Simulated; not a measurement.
Runs of the program on LaTe. It takes space group Fm-3m (No. 225, cubic). The conventional cell has a = 6.436 Å, b = 6.436 Å, c = 6.436 Å, α = 90.00°, β = 90.00°, γ = 90.00°. Around La (site symmetry m-3m) lie 6 Te at 3.22 Å. Te (site symmetry m-3m) is surrounded by 6 La at 3.22 Å.

```csv
task,level,cell,smearing,gap on the mesh (eV),pressure (GPa),relaxed volume (Å³/atom)
relaxation of cell and atoms,PBEsol+D4,relaxed,fermi-dirac 0.05 eV,none,0.0,32.01
single point,PBE,as given,gaussian 0.025 eV,none,1.4,-
relaxation of cell and atoms,PBE+D4,relaxed,fermi-dirac 0.05 eV,none,0.0,(a)
relaxation of cell and atoms,PBEsol+D3(BJ),relaxed,fermi-dirac 0.05 eV,none,0.0,31.35
single point,PBE,as given,gaussian 0.028 eV,none,1.4,-
```

Alike in all rows: potentials or basis built-in PAW; no spin polarisation; k mesh 7 × 7 × 7; cutoff (eV) 420.

Question: Estimate the missing entries.

Answer: (a) 32.95.

Caveats: the plane-wave basis is chosen anew once the cell has moved, so the energies of steps on either side of that aren't comparable (some runs); pairwise dispersion overbinds metals, which lowers pressure and volume (some runs); the PAW data sets come from PBE, with cores solved anew for the run's functional, which leaves a small shift of forces and pressure (some runs).

A k mesh can miss the band edges, and the runs leave out spin-orbit coupling on La, Te.

A gap of «none» marks a metal or a gap under the smearing width.

Wall time of the runs with 2 atoms in the input: PBE single point (2 runs), 0.7 to 0.88 s each; PBE+D4 cell relaxation, 3.2 s; PBEsol+D3(BJ) cell relaxation, 3.6 s; PBEsol+D4 cell relaxation, 3.9 s. They ran on 2 threads of Intel Xeon Platinum 8488C (Sapphire Rapids). The times give a sense of scale, and aren't a controlled comparison. The hosts were shared, so the times are rough. The program was a development build.
